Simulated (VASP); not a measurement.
A run of VASP 6.6.1 is set up as follows.

File POSCAR:

```
CuCl
1.0
    1.9052976451      1.1000241083      3.0543332198
   -1.9052976451      1.1000241083      3.0543332198
    0.0000000000     -2.2000482165      3.0543332198
Cu Cl
1 1
Direct
    0.0113060300      0.0113060300      0.0113060300
    0.7556926400      0.7556926400      0.7556926400
```

Contents of INCAR.step1:

```
SYSTEM = CuCl
PREC = Accurate
ENCUT = 520
ISMEAR = 0
SIGMA = 0.1
LREAL = .False.
LASPH = .True.
NELM = 100
NBANDS = 16
GGA = PE
ALGO = Normal
EDIFF = 1E-4
LWAVE = .True.
LCHARG = .False.
```

Contents of INCAR.step2:

```
SYSTEM = CuCl
PREC = Accurate
ENCUT = 520
EDIFF = 1E-6
ISMEAR = 0
SIGMA = 0.1
LREAL = .False.
LASPH = .True.
NELM = 100
ALGO = Normal
ISIF = 2
LWAVE = .False.
LCHARG = .False.
METAGGA = R2SCAN
LMIXTAU = .True.
NBANDS = 16
ISTART = 1
```

File KPOINTS:

```
regular mesh
0
Gamma
  3 3 3
  0 0 0
```

Potentials or basis: VASP PAW PBE potentials, release 64 (Cu, Cl).

Run with:

```bash
$ cat potpaw_PBE.64/Cu/POTCAR potpaw_PBE.64/Cl/POTCAR > POTCAR
$ cp INCAR.step1 INCAR
$ mpirun -np 1 vasp_std > vasp.out
$ cp INCAR.step2 INCAR
$ mpirun -np 1 vasp_std > vasp.out
```

Estimate the band gap on the k mesh.

0.93 eV, direct.

Estimate the pressure.

0.7 GPa.

What does it give for the largest force?

0.015 eV/Å.

Forces on the atoms (eV/Å):
```
Cu   0.000  0.000 -0.015
Cl   0.000  0.000  0.015
```

Caveat: the k mesh is coarse (spacing up to 0.67 Å⁻¹), so the values aren't converged; the PAW data sets were made with another functional, which shifts forces and pressure a little. r2SCAN opens gaps a little over a GGA but as a rule still falls short of measured ones.

Cost: the r2SCAN single point behind this (2 atoms in its input) took 21 s on one MPI rank of Intel Xeon Platinum 8259CL (Skylake/Cascade Lake). The host was shared with other jobs, which can slow a run.
